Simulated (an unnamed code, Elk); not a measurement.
Where the states of Y lie

```cif
data_structure
_symmetry_space_group_name_H-M 'Fm-3m'
_symmetry_Int_Tables_number 225
_cell_length_a 5.1040
_cell_length_b 5.1040
_cell_length_c 5.1040
_cell_angle_alpha 90.000
_cell_angle_beta 90.000
_cell_angle_gamma 90.000
_cell_volume 132.96
loop_
_atom_site_label
_atom_site_type_symbol
_atom_site_symmetry_multiplicity
_atom_site_Wyckoff_symbol
_atom_site_fract_x
_atom_site_fract_y
_atom_site_fract_z
_atom_site_occupancy
Y1 Y 4 a 0.00000 0.00000 0.00000 1
```

The runs use the primitive cell with vectors (0.000, 2.552, 2.552), (2.552, 0.000, 2.552), (2.552, 2.552, 0.000) Å, to which the k mesh refers.

It takes space group Fm-3m (No. 225, cubic). The conventional cell has a = 5.104 Å, b = 5.104 Å, c = 5.104 Å, α = 90.00°, β = 90.00°, γ = 90.00°. Y (site symmetry m-3m) has 12 Y at 3.61 Å as nearest neighbours.

Structure from Materials Project entry mp-9 (possibly hypothetical), not relaxed further.

Spin polarisation is left out, and whether a magnetic state lies lower isn't shown here.

These are results of DFT, PBE, all-electron APW+lo, Dirac cores, scalar-relativistic bands (Elk 11.2.3 with local patches), not measurements.

Settings: a Γ-centred 10×10×10 k mesh, Fermi–Dirac smearing of 0.0544 eV, R·Kmax = 8 on the mean sphere radius, lmax = 10, no spin polarisation; the unnamed code's LAPW agrees with Elk's plain run of this crystal in finding no gap (where the two part, Elk's levels and gaps are left out).

States per eV and cell, averaged over 0.4 eV, from -4.8 to 6.6 eV, with energies (bin centres) from the Fermi level; empty bins are left out. The partial columns, the largest 4 alone, are parts inside the muffin-tin spheres by angular momentum, or the part between the spheres (interstitial), summed over atoms of an element.

```json
{"E (eV)": "-4.7", "total": "0.02", "Y d": "0.00", "interstitial": "0.01", "Y p": "0.00", "Y s": "0.00"}
{"E (eV)": "-4.3", "total": "0.08", "Y d": "0.00", "interstitial": "0.06", "Y p": "0.00", "Y s": "0.01"}
{"E (eV)": "-3.9", "total": "0.13", "Y d": "0.00", "interstitial": "0.10", "Y p": "0.00", "Y s": "0.02"}
{"E (eV)": "-3.5", "total": "0.18", "Y d": "0.00", "interstitial": "0.14", "Y p": "0.01", "Y s": "0.03"}
{"E (eV)": "-3.1", "total": "0.25", "Y d": "0.01", "interstitial": "0.19", "Y p": "0.01", "Y s": "0.04"}
{"E (eV)": "-2.7", "total": "0.32", "Y d": "0.01", "interstitial": "0.24", "Y p": "0.01", "Y s": "0.05"}
{"E (eV)": "-2.3", "total": "0.44", "Y d": "0.04", "interstitial": "0.33", "Y p": "0.02", "Y s": "0.06"}
{"E (eV)": "-2.0", "total": "0.70", "Y d": "0.10", "interstitial": "0.50", "Y p": "0.03", "Y s": "0.08"}
{"E (eV)": "-1.6", "total": "1.03", "Y d": "0.21", "interstitial": "0.70", "Y p": "0.04", "Y s": "0.08"}
{"E (eV)": "-1.2", "total": "1.11", "Y d": "0.28", "interstitial": "0.73", "Y p": "0.04", "Y s": "0.06"}
{"E (eV)": "-0.8", "total": "1.03", "Y d": "0.33", "interstitial": "0.63", "Y p": "0.03", "Y s": "0.03"}
{"E (eV)": "-0.4", "total": "1.37", "Y d": "0.52", "interstitial": "0.79", "Y p": "0.05", "Y s": "0.01"}
{"E (eV)": "0.0", "total": "1.85", "Y d": "0.65", "interstitial": "1.10", "Y p": "0.10", "Y s": "0.01"}
{"E (eV)": "0.4", "total": "1.67", "Y d": "0.59", "interstitial": "0.97", "Y p": "0.10", "Y s": "0.00"}
{"E (eV)": "0.7", "total": "1.90", "Y d": "0.76", "interstitial": "1.03", "Y p": "0.09", "Y s": "0.01"}
{"E (eV)": "1.1", "total": "1.71", "Y d": "0.73", "interstitial": "0.89", "Y p": "0.07", "Y s": "0.01"}
{"E (eV)": "1.5", "total": "1.13", "Y d": "0.55", "interstitial": "0.54", "Y p": "0.03", "Y s": "0.01"}
{"E (eV)": "1.9", "total": "1.21", "Y d": "0.72", "interstitial": "0.47", "Y p": "0.01", "Y s": "0.00"}
{"E (eV)": "2.3", "total": "1.38", "Y d": "0.86", "interstitial": "0.51", "Y p": "0.01", "Y s": "0.00"}
{"E (eV)": "2.7", "total": "1.46", "Y d": "0.88", "interstitial": "0.54", "Y p": "0.02", "Y s": "0.01"}
{"E (eV)": "3.1", "total": "1.42", "Y d": "0.87", "interstitial": "0.51", "Y p": "0.02", "Y s": "0.01"}
{"E (eV)": "3.4", "total": "1.12", "Y d": "0.72", "interstitial": "0.37", "Y p": "0.02", "Y s": "0.00"}
{"E (eV)": "3.8", "total": "1.06", "Y d": "0.72", "interstitial": "0.31", "Y p": "0.01", "Y s": "0.00"}
{"E (eV)": "4.2", "total": "1.22", "Y d": "0.87", "interstitial": "0.32", "Y p": "0.01", "Y s": "0.00"}
{"E (eV)": "4.6", "total": "1.65", "Y d": "1.24", "interstitial": "0.38", "Y p": "0.01", "Y s": "0.01"}
{"E (eV)": "5.0", "total": "1.80", "Y d": "1.40", "interstitial": "0.37", "Y p": "0.01", "Y s": "0.01"}
{"E (eV)": "5.4", "total": "1.39", "Y d": "1.05", "interstitial": "0.30", "Y p": "0.02", "Y s": "0.01"}
{"E (eV)": "5.8", "total": "1.34", "Y d": "0.82", "interstitial": "0.41", "Y p": "0.05", "Y s": "0.05"}
{"E (eV)": "6.1", "total": "0.83", "Y d": "0.43", "interstitial": "0.30", "Y p": "0.04", "Y s": "0.05"}
{"E (eV)": "6.5", "total": "0.29", "Y d": "0.14", "interstitial": "0.11", "Y p": "0.02", "Y s": "0.02"}
```

Problem. Which of the resolved shells contributes most within 0.3 eV of the Fermi level?

Solution. Y d, with 35 % of all states there; Y p follows with 5 %.

Wall-clock: unnamed code, 4.7 s, on one thread (processor not recorded). The unnamed code was a development build.
